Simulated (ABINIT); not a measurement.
The system is Ga2AsP.

```
CELL_PARAMETERS angstrom
1.96511 1.13456 6.41726
-1.96511 1.13456 6.41726
0.00000 -2.26911 6.41726
ATOMIC_POSITIONS crystal
As 0.87507 0.87507 0.87507
Ga 0.49751 0.49751 0.49751
Ga 0.00244 0.00244 0.00244
P 0.37498 0.37498 0.37498
```

The cell comes from a database or a generator and needn't be the stable form of this composition.

| Item | Value |
| --- | --- |
| Program | ABINIT 10.8.3 (patched build) |
| Task | single point |
| Functional | PBEsol |
| Potentials or basis | JTH PAW PBE v2.0 |
| Cutoff | 544 eV |
| k mesh | 8 × 8 × 8 |
| Occupations | fermi-dirac, width 0.05 eV |
| Spin | no spin polarisation |

On this cell: pressure -0.3 GPa; largest force 0.025 eV/Å; band gap on the k mesh 0.93 eV, direct.

The same run follows on a disturbed copy (atoms moved at random, drawn with an rms of 0.05 Å):

```
As Ga P
1.0
     1.96511    1.13456    6.41726
    -1.96511    1.13456    6.41726
     0.00000   -2.26911    6.41726
As Ga P
1 2 1
Direct
  0.87177 0.88306 0.86988
  0.50048 0.48810 0.50169
  0.99157 0.01256 0.00958
  0.36914 0.37405 0.38261
```

Q: What does the disturbed cell give?

A: The energy moves by +8.0 meV/atom; pressure -0.2 GPa; largest force 0.626 eV/Å; band gap on the k mesh 0.71 eV, direct.

Forces in eV/Å, atoms in the order of the input:
```
As   0.460 -0.354  0.234
Ga  -0.467  0.321  0.230
Ga   0.273 -0.044 -0.431
P   -0.266  0.077 -0.033
```

Stress tensor (GPa, compression positive):
```
 0.28 -0.28  0.28
-0.28 -0.44 -0.29
 0.28 -0.29 -0.42
```

Caveats: the PAW data sets were made with another functional, which shifts forces and pressure a little.

A k mesh can miss the band edges.

Timing: of two timed runs behind this (PBEsol single point; inputs of 4 atoms), the shorter needed 2.2 min of wall time and the longer 7.4 min, on 4 MPI ranks of Arm Neoverse V1. Launch command: `mpirun --bind-to none -np 4 abinit run.abi > log 2>&1`. The hosts were shared, so the times are rough.
